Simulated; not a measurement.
A run of the program is set up as follows.

File input.yaml:

```yaml
crystal:
  lattice:
    - [3.2879671587, 0.0, 0.0]
    - [-1.6439835793, 2.8474630862, 0.0]
    - [0.0, 0.0, 7.13044135]
  atoms:
    - { symbol: Zn, position: [0.0, 0.0, 0.25] }
    - { symbol: Zn, position: [0.0, 0.0, 0.75] }
    - { symbol: O, position: [0.6666666667, 0.3333333333, 0.75] }
    - { symbol: O, position: [0.3333333333, 0.6666666667, 0.25] }
hamiltonian:
  xc: lda
  pseudopotentials: { kind: paw }
kpoints:
  mp_grid: { grid: [9, 9, 4] }
scf:
  occupations: { method: gaussian, width: 0.05 }
output:
  forces: true
  stress: true
  eigenvalues: true
relax:
  f_tol: 0.01
  max_steps: 40
  cell: { stress_tol: 0.05 }
```

Potentials or basis: built-in PAW.

The run is started by

```bash
$ dft run input.yaml --threads 2 --pin off --max-ram 5632MiB --backend cpu --events-out ev --progress --plain --runs-dir out
```

**Question.** Estimate the band gap on the k mesh.

**Answer.** 0.70 eV, direct.

**Question.** Estimate the space group after relaxing (to 0.05 Å).

**Answer.** P6_3/mmc (No. 194).

The path:
| step | energy change (eV) | largest force (eV/Å) | volume (Å³) |
| --- | --- | --- | --- |
| 1 | 0.0000 | 0.0000 | 66.76 |
| 2 | -0.1458 | 0.0000 | 62.05 |
| 3 | -0.2207 | 0.0000 | 57.28 |
| 4 | -0.2481 | 0.0000 | 54.22 |
| 5 | -0.2595 | 0.0000 | 52.38 |
| 6 | -0.2570 | 0.0000 | 53.20 |
| 7 | -0.2386 | 0.0000 | 53.20 |
| 8 | -0.2459 | 0.0000 | 52.05 |
| 9 | -0.2454 | 0.0000 | 52.17 |
| 10 | -0.2412 | 0.0000 | 52.17 |
| 11 | -0.2423 | 0.0000 | 51.96 |
| 12 | -0.2412 | 0.0000 | 51.96 |

Caveat: the volume moved by over 15 %; odd divisions of the mesh miss points on the zone boundary, where band edges often lie, so the gap on the mesh can be too wide; the plane-wave basis is chosen anew once the cell has moved, so the energies of steps on either side of that aren't comparable; the PAW data sets come from PBE, with cores solved anew for the run's functional, which leaves a small shift of forces and pressure. As with any semilocal functional, this LDA gap is likely too small.

Run time: the LDA cell relaxation behind this (4 atoms in its input) took 9.7 s on 2 threads of Intel Xeon 6975P-C (Granite Rapids), with a peak memory of 0.41 GiB. The host was shared, so the time is rough. The program was a development build.
